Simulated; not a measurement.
An input (plane waves, PAW) for TlF that has something wrong with it:

```yaml
crystal:
  lattice:
    - [-2.0044560279, 2.0044560279, 2.846738245]
    - [2.0044560279, -2.0044560279, 2.846738245]
    - [2.0044560279, 2.0044560279, -2.846738245]
  atoms:
    - { symbol: Tl, position: [0.0, 0.0, 0.0] }
    - { symbol: F, position: [0.5, 0.5, 0.0] }
basis:
  ecutwfc: 420
  ecutrho_ratio: 4
kpoints:
  mp_grid: { grid: [8, 8, 8] }
hamiltonian:
  xc: pbe
scf:
  occupations: { method: gaussian, width: 0.05 }
  max_iter: 80
output:
  forces: true
  stress: true
magnetization:
  noncollinear: true
  spin_orbit: true
ENCUT: 400
```

Launched as:
```sh
dft run input.yaml --threads 4 --pin off --max-ram 7168MiB --backend cpu --events-out ev --progress --plain --runs-dir out
```

Task: What is wrong with it?

Result: A keyword of another program. Against the sound input: ENCUT: 400 (the cap on iterations is only a precaution).

What the program printed:

```
Error: YAML parse error: error: line 25 column 1: unknown field `ENCUT`, expected one of crystal, accuracy, basis, kpoints, hamiltonian, magnetization, projection, total_charge, correlation, batch, efield, external_charges, scf, relax, neb, saddle, md, ramp, phonons, dielectric, real_time, elastic, magnetic_configurations, gw, evaluate, workflow, output, checkpoint, execution
  --> <input>:25:1
   |
```

The input was refused before any iteration. Cost: 0.02 s on 4 threads of Arm Neoverse V2, with other jobs on the host, peak memory 0.022 GiB. The run before the change (PBE with spin–orbit coupling, 420 eV, 8×8×8 mesh) gave:

```tsv
run	P (GPa)	gap on the mesh (eV)	cell moment (μB)	largest force component (eV/Å)
sound	0.0	2.07	0.00 (no moment typed)	0.000
```

The chain of runs began from a cell as deposited in COD, expanded in volume. The relaxation kept the space group but changed the cell's proportions, one axis by 8 % at equal volume, so the results may not describe the measured structure. The database's entry of this formula in the relaxed cell's space group, I4/mmm, has axes of 3.804 × 3.804 × 6.120 Å and 22.14 Å³/atom (1970), the relaxed one 4.009 × 4.009 × 5.693 Å and 22.88.

Of that run: Kohn–Sham gaps of semilocal functionals lie under measured ones, often by a third or more.
